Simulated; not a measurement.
The calculation used DFT PBE, scalar-relativistic, plane waves, PAW. Settings: cutoff 420 eV, Γ-centred meshes spaced at most about 0.3 Å⁻¹, and about 0.25 Å⁻¹ or finer for metals (2π included), Gaussian smearing. Spin is collinear in cells that carry moments; the others ran without spin or lost their moments.

Temperature and zero-point effects are left out.

Two relaxed structures of Al₃FeSi₂:

A. (parallel moments up to 1.6 μB) Space group Cmmm (No. 65), orthorhombic, a = 4.776 Å, b = 7.734 Å, c = 4.652 Å. Al on a site of symmetry m2m has 1 Fe at 2.55 Å, 5 Al at 2.62–2.69 Å, 2 Si at 2.67 Å, 2 Fe at 2.72 Å and 4 Si at 3.33 Å; around Al on a site of symmetry mmm lie 6 Si at 2.62–2.69 Å, 4 Al at 2.67 Å and 4 Fe at 3.33 Å; Si is surrounded by 1 Si at 2.50 Å, 5 Al at 2.62–2.69 Å, 2 Fe at 2.64 Å, 2 Si at 2.75 Å and 4 Al at 3.33 Å; Fe is surrounded by 2 Al at 2.55 Å, 4 Si at 2.64 Å, 4 Al at 2.72 Å and 4 Al at 3.33 Å.

B. (no moments) Space group I4cm (No. 108), tetragonal, a = 6.060 Å, c = 9.541 Å. Around Al on a site of symmetry 4 lie 2 Fe at 2.32–2.45 Å, 4 Al at 2.67 Å and 4 Si at 2.69 Å; around Al on a site of symmetry m lie 2 Fe at 2.50 Å, 4 Si at 2.59–2.78 Å, 3 Al at 2.67–2.76 Å and 4 Al at 3.22 Å; Fe is surrounded by 6 Al at 2.32–2.50 Å and 4 Si at 2.51 Å; Si has 2 Fe at 2.51 Å, 1 Si at 2.51 Å and 6 Al at 2.59–2.78 Å.

Question: Which form is favoured at zero pressure, and by what margin per atom?

Answer: B is lower, by 0.32 eV/atom. A has space group Cmmm (No. 65), 14.3 Å³/atom and no gap on its mesh; B has space group I4cm (No. 108), 14.6 Å³/atom and no gap. Counting Si atoms around Al and Fe (those within 1.25 times the shortest such distance or 1.15 times the sum of covalent radii, 1.27 where that leaves under three; a plus sign parts nearer from farther groups; a slash parts the counts of unlike sites), A has Al 2+4/6, Fe 4 and B has Al 4, Fe 4. A and B both hold Si–Si pairs. Their magnetic states differ too. Origin: A, invented; B, reached from a Materials Project cell. Shaken at random and relaxed again, B came back. Checks on B: no imaginary mode at Γ (other wave vectors untested).

The magnetic state reached may not be the lowest. Cells without such a test can be saddle points. Some structure types and database cells were kept out of the candidates from the start, so a known form may be missing.
